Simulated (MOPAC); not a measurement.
# PM7 on CdS (Greenockite): a test of settings

Aim: start from a run with usual settings and see what each changed setting does to the results.

Program: MOPAC 23.2.5. Level of theory: PM7, atoms fixed, no spin polarisation. These are calculated values, not measurements.

## Step 1: The starting structure

The structure is hexagonal, space group P6_3mc (No. 186). The conventional cell has a = 4.165 Å, b = 4.165 Å, c = 6.766 Å, α = 90.00°, β = 90.00°, γ = 120.00°. Cd (site symmetry 3m) is surrounded by 4 S at 2.54 to 2.55 Å. S (site symmetry 3m) is surrounded by 4 Cd at 2.54 to 2.55 Å.

Coordinates:

```cif
data_structure
_symmetry_space_group_name_H-M 'P6_3mc'
_symmetry_Int_Tables_number 186
_cell_length_a 4.1646
_cell_length_b 4.1646
_cell_length_c 6.7660
_cell_angle_alpha 90.000
_cell_angle_beta 90.000
_cell_angle_gamma 120.000
_cell_volume 101.63
loop_
_atom_site_label
_atom_site_type_symbol
_atom_site_symmetry_multiplicity
_atom_site_Wyckoff_symbol
_atom_site_fract_x
_atom_site_fract_y
_atom_site_fract_z
_atom_site_occupancy
Cd1 Cd 2 b 0.33333 0.66667 0.99903 1
S1 S 2 b 0.33333 0.66667 0.37597 1
```

## Step 2: The reference run

The gap of PM6 and PM7 is a difference of Hartree-Fock-like orbital energies, with no screening; it often comes out too large, and it hangs on the parameters.

run.mop

```
PM7 1SCF GRADIENTS AUX(PRECISION=6) THREADS=1
crystal as a cluster of 3x3x2 conventional cells

Cd -0.000000 1 2.404445 1 13.525421 1
Cd 2.082311 1 1.202223 1 3.376458 1
S -0.000000 1 2.404445 1 2.543771 1
S 2.082311 1 1.202223 1 5.926758 1
Cd -0.000000 1 2.404445 1 6.759446 1
Cd 2.082311 1 1.202223 1 10.142433 1
S -0.000000 1 2.404445 1 9.309746 1
S 2.082311 1 1.202223 1 12.692734 1
Cd -2.082311 1 6.011113 1 13.525421 1
Cd -0.000000 1 4.808890 1 3.376458 1
S -2.082311 1 6.011113 1 2.543771 1
S -0.000000 1 4.808890 1 5.926758 1
Cd -2.082311 1 6.011113 1 6.759446 1
Cd -0.000000 1 4.808890 1 10.142433 1
S -2.082311 1 6.011113 1 9.309746 1
S -0.000000 1 4.808890 1 12.692734 1
Cd -4.164621 1 9.617781 1 13.525421 1
Cd -2.082311 1 8.415558 1 3.376458 1
S -4.164621 1 9.617781 1 2.543771 1
S -2.082311 1 8.415558 1 5.926758 1
Cd -4.164621 1 9.617781 1 6.759446 1
Cd -2.082311 1 8.415558 1 10.142433 1
S -4.164621 1 9.617781 1 9.309746 1
S -2.082311 1 8.415558 1 12.692734 1
Cd 4.164621 1 2.404445 1 13.525421 1
Cd 6.246932 1 1.202223 1 3.376458 1
S 4.164621 1 2.404445 1 2.543771 1
S 6.246932 1 1.202223 1 5.926758 1
Cd 4.164621 1 2.404445 1 6.759446 1
Cd 6.246932 1 1.202223 1 10.142433 1
S 4.164621 1 2.404445 1 9.309746 1
S 6.246932 1 1.202223 1 12.692734 1
Cd 2.082311 1 6.011113 1 13.525421 1
Cd 4.164621 1 4.808890 1 3.376458 1
S 2.082311 1 6.011113 1 2.543771 1
S 4.164621 1 4.808890 1 5.926758 1
Cd 2.082311 1 6.011113 1 6.759446 1
Cd 4.164621 1 4.808890 1 10.142433 1
S 2.082311 1 6.011113 1 9.309746 1
S 4.164621 1 4.808890 1 12.692734 1
Cd -0.000000 1 9.617781 1 13.525421 1
Cd 2.082311 1 8.415558 1 3.376458 1
S -0.000000 1 9.617781 1 2.543771 1
S 2.082311 1 8.415558 1 5.926758 1
Cd -0.000000 1 9.617781 1 6.759446 1
Cd 2.082311 1 8.415558 1 10.142433 1
S -0.000000 1 9.617781 1 9.309746 1
S 2.082311 1 8.415558 1 12.692734 1
Cd 8.329242 1 2.404445 1 13.525421 1
Cd 10.411553 1 1.202223 1 3.376458 1
S 8.329242 1 2.404445 1 2.543771 1
S 10.411553 1 1.202223 1 5.926758 1
Cd 8.329242 1 2.404445 1 6.759446 1
Cd 10.411553 1 1.202223 1 10.142433 1
S 8.329242 1 2.404445 1 9.309746 1
S 10.411553 1 1.202223 1 12.692734 1
Cd 6.246932 1 6.011113 1 13.525421 1
Cd 8.329242 1 4.808890 1 3.376458 1
S 6.246932 1 6.011113 1 2.543771 1
S 8.329242 1 4.808890 1 5.926758 1
Cd 6.246932 1 6.011113 1 6.759446 1
Cd 8.329242 1 4.808890 1 10.142433 1
S 6.246932 1 6.011113 1 9.309746 1
S 8.329242 1 4.808890 1 12.692734 1
Cd 4.164621 1 9.617781 1 13.525421 1
Cd 6.246932 1 8.415558 1 3.376458 1
S 4.164621 1 9.617781 1 2.543771 1
S 6.246932 1 8.415558 1 5.926758 1
Cd 4.164621 1 9.617781 1 6.759446 1
Cd 6.246932 1 8.415558 1 10.142433 1
S 4.164621 1 9.617781 1 9.309746 1
S 6.246932 1 8.415558 1 12.692734 1
Tv 12.493864 1 0.000000 1 0.000000 1
Tv -6.246932 1 10.820003 1 0.000000 1
Tv 0.000000 1 0.000000 1 13.531951 1
```

Launch:

```
mopac run.mop
```

What it wrote:

```text
be used
 *  1SCF       - DO 1 SCF AND THEN STOP
 *  THREADS=1  - MULTI-THREADING NOT USED
 *  T=         - A TIME OF 172800.0 SECONDS REQUESTED
 *  DUMP=N     - RESTART FILE WRITTEN EVERY 7200.0 SECONDS REQUESTED
 *  AUX        - OUTPUT AUXILIARY INFORMATION
 *  GRADIENTS  - ALL GRADIENTS TO BE PRINTED
 *******************************************************************************
PM7 1SCF GRADIENTS AUX(PRECISION=6) THREADS=1
 crystal as a cluster of 3x3x2 conventional cells

   ATOM   CHEMICAL          X               Y               Z
  NUMBER   SYMBOL      (ANGSTROMS)     (ANGSTROMS)     (ANGSTROMS)

     1      Cd         -0.00000000  *   2.40444500  *  13.52542100  *
     2      Cd          2.08231100  *   1.20222300  *   3.37645800  *
     3       S         -0.00000000  *   2.40444500  *   2.54377100  *
[... 71 lines of this table left out ...]
    75      Tv          0.00000000  *   0.00000000  *  13.53195100  *

                   THE SYSTEM IS A SOLID

                UNIT CELL TRANSLATION VECTORS

              X                Y              Z
    T1 =    12.4938640      0.0000000      0.0000000
    T2 =    -6.2469320     10.8200030      0.0000000
    T3 =     0.0000000      0.0000000     13.5319510

          CARTESIAN COORDINATES

    NO.       ATOM           X           Y           Z

     1        Cd         -0.0000      2.4044     13.5254
     2        Cd          2.0823      1.2022      3.3765
     3         S         -0.0000      2.4044      2.5438
[... 68 lines of this table left out ...]
    72         S          6.2469      8.4156     12.6927

 General Reference for PM7:
 "Optimization of Parameters for Semiempirical Methods VI: More Modifications to the
 NDDO Approximations and Re-optimization of Parameters", J. J. P. Stewart, J. Mol. Mod., 1:32, 19 (2013)

           Empirical Formula: Cd36 S36  =    72 atoms

      RHF CALCULATION, NO. OF DOUBLY OCCUPIED LEVELS = 144

                   THE SYSTEM IS A SOLID

                UNIT CELL TRANSLATION VECTORS

              X                Y              Z
    T1 =    12.4938640      0.0000000      0.0000000
    T2 =    -6.2469320     10.8200030      0.0000000
    T3 =     0.0000000      0.0000000     13.5319510

 -------------------------------------------------------------------------------
 PM7 1SCF GRADIENTS AUX(PRECISION=6) THREADS=1
 crystal as a cluster of 3x3x2 conventional cells

     1SCF WAS SPECIFIED, SO BFGS WAS NOT USED
     SCF FIELD WAS ACHIEVED

                              PM7 CALCULATION
                                                       MOPAC v23.2.5 Linux

          FINAL HEAT OF FORMATION =      -1401.30043 KCAL/MOL =   -5863.04101 KJ/MOL
          H.o.F. per unit cell    =        -38.92501 KCAL, for 36 unit cells, unit cell = Cd1 S1

          GRADIENT NORM           =         81.04676          =       9.55145 PER ATOM
          IONIZATION POTENTIAL    =          9.162994 EV
          HOMO LUMO ENERGIES (EV) =         -9.163 -2.554
          NO. OF FILLED LEVELS    =        144
          MOLECULAR WEIGHT        =       5200.9200         POINT GROUP:  Cs

          VOLUME OF UNIT CELL     =       1829.298 CUBIC ANGSTROMS

          DENSITY                 =          4.721 GRAMS/CC
                              A   =         12.494 ANGSTROMS
                              B   =         12.494 ANGSTROMS
                              C   =         13.532 ANGSTROMS
                            ALPHA =         90.000 DEGREES
                            BETA  =         90.000 DEGREES
                            GAMMA =        120.000 DEGREES

           Pressure required to constrain translation vectors
           Tv(  73)  Pressure:   2.14 GPa
           Tv(  74)  Pressure:   2.14 GPa
           Tv(  75)  Pressure:   1.54 GPa

           Stress tensor in GPa using Voigt notation (xx, yy, zz, yz, xz, xy):
               -2.142    -2.141    -1.752    -0.000    -0.000    -0.001

          SCF CALCULATIONS        =          1

          WALL-CLOCK TIME         =     10.578 SECONDS
          COMPUTATION TIME        =     10.583 SECONDS

          LARGEST ATOMIC GRADIENTS

          Atom     Label                     Cartesian Gradients           Cartesian Coordinates       |Gradient|
                                           X          Y          Z        X          Y          Z

[... 6 lines left out ...]
       FINAL  POINT  AND  DERIVATIVES
[... 201 lines left out ...]
    200         67  S    CARTESIAN Y     9.617781     -0.001086  KCAL/ANGSTROM
    201         67  S    CARTESIAN Z     2.543771      1.864378  KCAL/ANGSTROM
    202         68  S    CARTESIAN X     6.246932     -0.015498  KCAL/ANGSTROM
    203         68  S    CARTESIAN Y     8.415558     -0.005211  KCAL/ANGSTROM
    204         68  S    CARTESIAN Z     5.926758      1.864143  KCAL/ANGSTROM
    205         69 Cd    CARTESIAN X     4.164621      0.002768  KCAL/ANGSTROM
    206         69 Cd    CARTESIAN Y     9.617781     -0.002388  KCAL/ANGSTROM
    207         69 Cd    CARTESIAN Z     6.759446     -1.863352  KCAL/ANGSTROM
    208         70 Cd    CARTESIAN X     6.246932     -0.002694  KCAL/ANGSTROM
    209         70 Cd    CARTESIAN Y     8.415558     -0.012529  KCAL/ANGSTROM
    210         70 Cd    CARTESIAN Z    10.142433     -1.863899  KCAL/ANGSTROM
    211         71  S    CARTESIAN X     4.164621      0.002522  KCAL/ANGSTROM
    212         71  S    CARTESIAN Y     9.617781     -0.001120  KCAL/ANGSTROM
    213         71  S    CARTESIAN Z     9.309746      1.864266  KCAL/ANGSTROM
    214         72  S    CARTESIAN X     6.246932     -0.000021  KCAL/ANGSTROM
    215         72  S    CARTESIAN Y     8.415558      0.000108  KCAL/ANGSTROM
    216         72  S    CARTESIAN Z    12.692734      1.867163  KCAL/ANGSTROM
    217         73 Tv    CARTESIAN X    12.493864    -45.062549  KCAL/ANGSTROM
    218         73 Tv    CARTESIAN Y     0.000000    -25.989713  KCAL/ANGSTROM
    219         73 Tv    CARTESIAN Z     0.000000      0.000421  KCAL/ANGSTROM
    220         74 Tv    CARTESIAN X    -6.246932     -0.012804  KCAL/ANGSTROM
    221         74 Tv    CARTESIAN Y    10.820003    -52.099894  KCAL/ANGSTROM
    222         74 Tv    CARTESIAN Z     0.000000     -0.001904  KCAL/ANGSTROM
    223         75 Tv    CARTESIAN X     0.000000     -0.006700  KCAL/ANGSTROM
    224         75 Tv    CARTESIAN Y     0.000000      0.003087  KCAL/ANGSTROM
    225         75 Tv    CARTESIAN Z    13.531951    -29.953401  KCAL/ANGSTROM

   ATOM   CHEMICAL          X               Y               Z
  NUMBER   SYMBOL      (ANGSTROMS)     (ANGSTROMS)     (ANGSTROMS)

     1      Cd         -0.00000000  *   2.40444500  *  13.52542100  *
     2      Cd          2.08231100  *   1.20222300  *   3.37645800  *
     3       S         -0.00000000  *   2.40444500  *   2.54377100  *
[... 71 lines of this table left out ...]
    75      Tv          0.00000000  *   0.00000000  *  13.53195100  *

                             CARTESIAN COORDINATES

   1   Cd       -0.000000000     2.404445000    13.525421000
   2   Cd        2.082311000     1.202223000     3.376458000
   3    S       -0.000000000     2.404445000     2.543771000
[... 68 lines of this table left out ...]
  72    S        6.246932000     8.415558000    12.692734000

           Empirical Formula: Cd36 S36  =    72 atoms

                  EIGENVALUES
 -27.66038 -27.55486 -27.55485 -27.55479 -27.55478 -27.36141 -27.36140 -27.36138
 -27.36137 -27.36133 -27.36132 -27.36131 -27.36127 -27.36126 -27.36125 -27.36121
 -27.36118 -27.34460 -27.34459 -27.34456 -27.34450 -27.34448 -27.34447 -27.06495
[... 55 lines of this table left out ...]
   7.91520   7.91520   7.91522   7.91522

              NET ATOMIC CHARGES AND DIPOLE CONTRIBUTIONS

  ATOM NO.   TYPE          CHARGE      No. of ELECS.   s-Pop       p-Pop       d-Pop
    1         Cd           0.416003        1.5840     0.61163     0.97236
    2         Cd           0.415993        1.5840     0.61164     0.97237
    3          S          -0.416007        6.4160     1.77077     4.60793     0.03731
[... 68 lines of this table left out ...]
   72          S          -0.416020        6.4160     1.77077     4.60795     0.03731

          ATOMIC ORBITAL ELECTRON POPULATIONS

     Atom    s        px        py        pz      x^2-y^2     xz        z^2       yz        xy
    1 Cd   0.61163   0.32563   0.32563   0.32111
    2 Cd   0.61164   0.32563   0.32563   0.32111
    3  S   1.77077   1.53882   1.53880   1.53032   0.00822   0.00451   0.01184   0.00451   0.00822
[... 68 lines of this table left out ...]
   72  S   1.77077   1.53882   1.53882   1.53031   0.00822   0.00451   0.01184   0.00451   0.00822

 **********************
 *                    *
 * JOB ENDED NORMALLY *
 *                    *
 **********************

 TOTAL JOB TIME:            10.67 SECONDS

 == MOPAC DONE ==
```

Wall time 11 s (1 thread of Arm Neoverse V1, shared host); peak memory 0.061 GiB.

Gap 6.61 eV. The 72 atoms of the cluster fold only a few k-points onto the zone centre, so gap and energy may not be converged in the cluster's size.

## Step 3: Change: method = MNDO

run.mop, as its differences from that of step 2:

```diff
@@ -1,2 +1,2 @@
-PM7 1SCF GRADIENTS AUX(PRECISION=6) THREADS=1
+MNDO 1SCF GRADIENTS AUX(PRECISION=6) THREADS=1
 crystal as a cluster of 3x3x2 conventional cells
```

Launch:

```
mopac run.mop
```

What it wrote:

```text
[... start of the log left out ...]
    64         S          8.3292      4.8089     12.6927
    65        Cd          4.1646      9.6178     13.5254
    66        Cd          6.2469      8.4156      3.3765
    67         S          4.1646      9.6178      2.5438
    68         S          6.2469      8.4156      5.9268
    69        Cd          4.1646      9.6178      6.7594
    70        Cd          6.2469      8.4156     10.1424
    71         S          4.1646      9.6178      9.3097
    72         S          6.2469      8.4156     12.6927

  S: (MNDO): M.J.S.DEWAR, C.H. REYNOLDS, J. COMP. CHEM. 7, 140-143 (1986)
 DATA ARE NOT AVAILABLE FOR ELEMENT NO. 48

          SOME ELEMENTS HAVE BEEN SPECIFIED FOR WHICH
          NO PARAMETERS ARE AVAILABLE.  CALCULATION STOPPED.

          Parameters for some elements are missing

           Empirical Formula: Cd36 S36  =    72 atoms

 ******************************************************************************
 *                                                                            *
 *     Error and normal termination messages reported in this calculation     *
 *                                                                            *
 * Parameters for some elements are missing                                   *
 * JOB ENDED NORMALLY                                                         *
 *                                                                            *
 ******************************************************************************

 TOTAL JOB TIME:             0.00 SECONDS

 == MOPAC DONE ==
```

Wall time 0.05 s (1 thread of Arm Neoverse V1, shared host); peak memory 0.014 GiB.

The program refused the job: «Parameters for some elements are missing».

## Step 4: Change: CUTOFP = 40

run.mop, as its differences from that of step 3:

```diff
@@ -1,2 +1,2 @@
-MNDO 1SCF GRADIENTS AUX(PRECISION=6) THREADS=1
+PM7 1SCF CUTOFP=40 GRADIENTS AUX(PRECISION=6) THREADS=1
 crystal as a cluster of 3x3x2 conventional cells
```

Launch:

```
mopac run.mop
```

What it wrote (excerpt; [...] marks lines left out):

```text
[...]
           Empirical Formula: Cd36 S36  =    72 atoms
[...]
     SCF FIELD WAS ACHIEVED
[...]
                                                       MOPAC v23.2.5 Linux
          FINAL HEAT OF FORMATION =      -1400.66523 KCAL/MOL =   -5860.38332 KJ/MOL
          H.o.F. per unit cell    =        -38.90737 KCAL, for 36 unit cells, unit cell = Cd1 S1
          GRADIENT NORM           =         86.27896          =       10.16807 PER ATOM
          IONIZATION POTENTIAL    =          9.160747 EV
          HOMO LUMO ENERGIES (EV) =         -9.161 -2.556
          NO. OF FILLED LEVELS    =        144
          MOLECULAR WEIGHT        =       5200.9200         POINT GROUP:  Cs
          VOLUME OF UNIT CELL     =       1829.298 CUBIC ANGSTROMS
          DENSITY                 =          4.721 GRAMS/CC
                              A   =         12.494 ANGSTROMS
                              B   =         12.494 ANGSTROMS
                              C   =         13.532 ANGSTROMS
[...]
              NET ATOMIC CHARGES AND DIPOLE CONTRIBUTIONS
  ATOM NO.   TYPE          CHARGE      No. of ELECS.   s-Pop       p-Pop       d-Pop
    1         Cd           0.415387        1.5846     0.61200     0.97261
    2         Cd           0.415376        1.5846     0.61201     0.97262
    3          S          -0.415390        6.4154     1.77071     4.60737     0.03731
    4          S          -0.415371        6.4154     1.77071     4.60735     0.03731
    5         Cd           0.415386        1.5846     0.61200     0.97261
    6         Cd           0.415377        1.5846     0.61201     0.97262
    7          S          -0.415389        6.4154     1.77071     4.60737     0.03731
    8          S          -0.415371        6.4154     1.77071     4.60735     0.03731
    9         Cd           0.415394        1.5846     0.61199     0.97261
   10         Cd           0.415390        1.5846     0.61200     0.97261
   11          S          -0.415403        6.4154     1.77071     4.60739     0.03731
   12          S          -0.415396        6.4154     1.77071     4.60738     0.03731
[...]
 * JOB ENDED NORMALLY *
[...]
```

Run time: 12 s. Hardware: 1 thread of Arm Neoverse V1, shared host; peak memory 0.064 GiB.

Against the reference run the gap moves by 0.00 eV and the energy by +0.4 meV/atom.

## Step 5: Change: method = AM1

run.mop, as its differences from that of step 4:

```diff
@@ -1,2 +1,2 @@
-PM7 1SCF CUTOFP=40 GRADIENTS AUX(PRECISION=6) THREADS=1
+AM1 1SCF GRADIENTS AUX(PRECISION=6) THREADS=1
 crystal as a cluster of 3x3x2 conventional cells
```

Launch:

```
mopac run.mop
```

What it wrote:

```text
[... start of the log left out ...]
    64         S          8.3292      4.8089     12.6927
    65        Cd          4.1646      9.6178     13.5254
    66        Cd          6.2469      8.4156      3.3765
    67         S          4.1646      9.6178      2.5438
    68         S          6.2469      8.4156      5.9268
    69        Cd          4.1646      9.6178      6.7594
    70        Cd          6.2469      8.4156     10.1424
    71         S          4.1646      9.6178      9.3097
    72         S          6.2469      8.4156     12.6927

  S: (AM1): M.J.S. DEWAR, Y-C YUAN, INORGANIC CHEMISTRY, 29, 3881:3890,  (1990)
 DATA ARE NOT AVAILABLE FOR ELEMENT NO. 48

          SOME ELEMENTS HAVE BEEN SPECIFIED FOR WHICH
          NO PARAMETERS ARE AVAILABLE.  CALCULATION STOPPED.

          Parameters for some elements are missing

           Empirical Formula: Cd36 S36  =    72 atoms

 ******************************************************************************
 *                                                                            *
 *     Error and normal termination messages reported in this calculation     *
 *                                                                            *
 * Parameters for some elements are missing                                   *
 * JOB ENDED NORMALLY                                                         *
 *                                                                            *
 ******************************************************************************

 TOTAL JOB TIME:             0.01 SECONDS

 == MOPAC DONE ==
```

It took 0.05 s on 1 thread of Arm Neoverse V1, shared host; peak memory 0.014 GiB.

The program refused the job: «Parameters for some elements are missing».

## Step 6: Change: CUTOFP = 10

run.mop, as its differences from that of step 5:

```diff
@@ -1,2 +1,2 @@
-AM1 1SCF GRADIENTS AUX(PRECISION=6) THREADS=1
+PM7 1SCF CUTOFP=10 GRADIENTS AUX(PRECISION=6) THREADS=1
 crystal as a cluster of 3x3x2 conventional cells
```

Launch:

```
mopac run.mop
```

What it wrote (excerpt; [...] marks lines left out):

```text
[...]
           Empirical Formula: Cd36 S36  =    72 atoms
[...]
     SCF FIELD WAS ACHIEVED
[...]
                                                       MOPAC v23.2.5 Linux
          FINAL HEAT OF FORMATION =      -1411.51247 KCAL/MOL =   -5905.76815 KJ/MOL
          H.o.F. per unit cell    =        -39.20868 KCAL, for 36 unit cells, unit cell = Cd1 S1
          GRADIENT NORM           =         72.98938          =       8.60188 PER ATOM
          IONIZATION POTENTIAL    =          9.200330 EV
          HOMO LUMO ENERGIES (EV) =         -9.200 -2.529
          NO. OF FILLED LEVELS    =        144
          MOLECULAR WEIGHT        =       5200.9200         POINT GROUP:  Cs
          VOLUME OF UNIT CELL     =       1829.298 CUBIC ANGSTROMS
          DENSITY                 =          4.721 GRAMS/CC
                              A   =         12.494 ANGSTROMS
                              B   =         12.494 ANGSTROMS
                              C   =         13.532 ANGSTROMS
[...]
              NET ATOMIC CHARGES AND DIPOLE CONTRIBUTIONS
  ATOM NO.   TYPE          CHARGE      No. of ELECS.   s-Pop       p-Pop       d-Pop
    1         Cd           0.425722        1.5743     0.60589     0.96839
    2         Cd           0.425712        1.5743     0.60590     0.96839
    3          S          -0.425725        6.4257     1.77174     4.61675     0.03723
    4          S          -0.425707        6.4257     1.77174     4.61673     0.03723
    5         Cd           0.425722        1.5743     0.60589     0.96839
    6         Cd           0.425712        1.5743     0.60590     0.96839
    7          S          -0.425725        6.4257     1.77174     4.61675     0.03723
    8          S          -0.425707        6.4257     1.77174     4.61673     0.03723
    9         Cd           0.425730        1.5743     0.60589     0.96838
   10         Cd           0.425726        1.5743     0.60589     0.96839
   11          S          -0.425737        6.4257     1.77174     4.61676     0.03723
   12          S          -0.425731        6.4257     1.77174     4.61676     0.03723
[...]
 * JOB ENDED NORMALLY *
[...]
```

Run time: 7.1 s. Hardware: 1 thread of Arm Neoverse V1, shared host; peak memory 0.059 GiB.

Against the reference run the gap moves by +0.06 eV and the energy by -6.2 meV/atom.

[end of part 1 of 2]
